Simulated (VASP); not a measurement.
A run of VASP 6.6.1 is set up as follows.

The input INCAR:

```
PREC = Accurate
ENCUT = 520
EDIFF = 1E-6
ISMEAR = -1
SIGMA = 0.05
LREAL = F
LASPH = T
NELM = 60
ALGO = Normal
ISIF = 2
LWAVE = F
LCHARG = F
GGA = PE
NBANDS = 16
```

File KPOINTS:

```
Automatic mesh
0
Gamma
  8 8 8
```

File POSCAR:

```
HgS
1.0
    0.0000000000      2.9258500000      2.9258500000
    2.9258500000      0.0000000000      2.9258500000
    2.9258500000      2.9258500000      0.0000000000
Hg S
1 1
Direct
    0.0000000000      0.0000000000      0.0000000000
    0.7500000000      0.7500000000      0.7500000000
```

File KPOINTS_OPT:

```
path GXWKGLUWLK,UX
20
line-mode
reciprocal
 0.0000000000  0.0000000000  0.0000000000  G
 0.5000000000  0.0000000000  0.5000000000  X

 0.5000000000  0.0000000000  0.5000000000  X
 0.5000000000  0.2500000000  0.7500000000  W

 0.5000000000  0.2500000000  0.7500000000  W
 0.3750000000  0.3750000000  0.7500000000  K

 0.3750000000  0.3750000000  0.7500000000  K
 0.0000000000  0.0000000000  0.0000000000  G

 0.0000000000  0.0000000000  0.0000000000  G
 0.5000000000  0.5000000000  0.5000000000  L

 0.5000000000  0.5000000000  0.5000000000  L
 0.6250000000  0.2500000000  0.6250000000  U

 0.6250000000  0.2500000000  0.6250000000  U
 0.5000000000  0.2500000000  0.7500000000  W

 0.5000000000  0.2500000000  0.7500000000  W
 0.5000000000  0.5000000000  0.5000000000  L

 0.5000000000  0.5000000000  0.5000000000  L
 0.3750000000  0.3750000000  0.7500000000  K

 0.6250000000  0.2500000000  0.6250000000  U
 0.5000000000  0.0000000000  0.5000000000  X
```

Potentials or basis: VASP PAW PBE potentials, release 64 (Hg, S).

Launch:

```console
$ cat potpaw_PBE.64/Hg/POTCAR potpaw_PBE.64/S/POTCAR > POTCAR
$ mpirun -np 1 vasp_std > vasp.out
```

Task: Estimate the pressure.

Result: 4.6 GPa.

Task: Estimate the band gap along the path.

Result: None (metal or under the smearing width).

Levels at the corners of the path, in eV from the Fermi level:
```
point  band 7  band 8  band 9  band 10  band 11  band 12
    Γ   -0.50   -0.06   -0.06    -0.06     5.97     5.97
    X   -4.93   -2.40   -2.40     3.17     3.37     8.51
    X   -4.93   -2.40   -2.40     3.17     3.37     8.51
    W   -5.22   -2.89   -2.39     3.78     5.26     6.73
    W   -5.22   -2.89   -2.39     3.78     5.26     6.73
    K   -5.17   -2.94   -1.95     3.28     4.67     8.11
    K   -5.17   -2.94   -1.95     3.28     4.67     8.11
    Γ   -0.50   -0.06   -0.06    -0.06     5.97     5.97
    Γ   -0.50   -0.06   -0.06    -0.06     5.97     5.97
    L   -5.58   -1.04   -1.04     1.55     6.71     6.71
    L   -5.58   -1.04   -1.04     1.55     6.71     6.71
    U   -5.17   -2.94   -1.95     3.28     4.67     8.11
    U   -5.17   -2.94   -1.95     3.28     4.67     8.11
    W   -5.22   -2.89   -2.39     3.78     5.26     6.73
    W   -5.22   -2.89   -2.39     3.78     5.26     6.73
    L   -5.58   -1.04   -1.04     1.55     6.71     6.71
    L   -5.58   -1.04   -1.04     1.55     6.71     6.71
    K   -5.17   -2.94   -1.95     3.28     4.67     8.11
    U   -5.17   -2.94   -1.95     3.28     4.67     8.11
    X   -4.93   -2.40   -2.40     3.17     3.37     8.51
```

Caveat: spin-orbit coupling is left out, which moves the levels of the heavy elements.

The PBE band structure behind this (2 atoms in its input) took 73 s on one MPI rank of Intel Xeon Platinum 8259CL (Skylake/Cascade Lake). The host was shared with other jobs, which can slow a run.
